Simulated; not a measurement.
# TeRh: course of a relaxation

These are results of DFT PBEsol, scalar-relativistic, plane waves, PAW, not measurements. (420 eV cutoff, 12×12×8 k-mesh, Gaussian smearing of 0.10 eV, no spin polarisation)

What was changed in TePd: Pd → Rh on all its sites, cell and atoms relaxed.

Command:

```bash
dft run input.yaml --threads 1 --pin off --max-ram 2560MiB --backend cpu --events-out ev --progress --plain --runs-dir out
```

Input:

```yaml
crystal:
  lattice:
    - [3.9870160572, 0.0, 0.0]
    - [-1.9935080286, 3.4528571908, 0.0]
    - [0.0, 0.0, 5.6539073347]
  atoms:
    - { symbol: Te, position: [0.3333333333, 0.6666666667, 0.25] }
    - { symbol: Te, position: [0.6666666667, 0.3333333333, 0.75] }
    - { symbol: Rh, position: [0.0, 0.0, 0.0] }
    - { symbol: Rh, position: [0.0, 0.0, 0.5] }
basis:
  ecutwfc: 420
kpoints:
  mp_grid: { grid: [12, 12, 8] }
hamiltonian:
  xc: pbesol
scf:
  occupations: { method: gaussian, width: 0.1 }
output:
  forces: true
  stress: true
  eigenvalues: true
  write_density: true
  write_potential: true
  elf: true
  volumetric_format: npy
relax:
  adjacent_minimum: "off"
  f_tol: 0.01
  max_steps: 60
  cell: { stress_tol: 0.1 }
```

F is the free energy. Steps run on the plane waves of an earlier cell, but the last one, and at times one on the way, on a freshly chosen basis, so a repeated geometry can differ a little in energy.

Steps:

```csv
step,F − F(1) (eV),largest force component (eV/Å),V (Å³/atom),P (GPa)
1,0.0000,0.000,19.459,0.12
2,-0.0025,0.000,19.497,-0.07
3,-0.0039,0.000,19.485,-0.02
4,-0.0039,0.000,19.485,-0.02
```

Relaxed structure:

```
CELL_PARAMETERS angstrom
4.00720 0.00000 0.00000
-2.00360 3.47033 0.00000
0.00000 0.00000 5.60476
ATOMIC_POSITIONS crystal
Te 0.33333 0.66667 0.25000
Te 0.66667 0.33333 0.75000
Rh 0.00000 0.00000 0.00000
Rh 0.00000 0.00000 0.50000
```

It takes space group P6_3/mmc (No. 194, hexagonal). Conventional cell: a = 4.007 Å, b = 4.007 Å, c = 5.605 Å, α = 90.00°, β = 90.00°, γ = 120.00°. Te (site symmetry -6m2) has 6 Rh at 2.70 Å as nearest neighbours. Rh (site symmetry -3m) has 6 Te at 2.70 Å and 2 Rh at 2.80 Å as nearest neighbours.

The run converged. The run took 18 s on 1 thread of AMD EPYC 9R45 96-Core Processor (Zen 5), on a shared host, peak memory 0.58 GiB.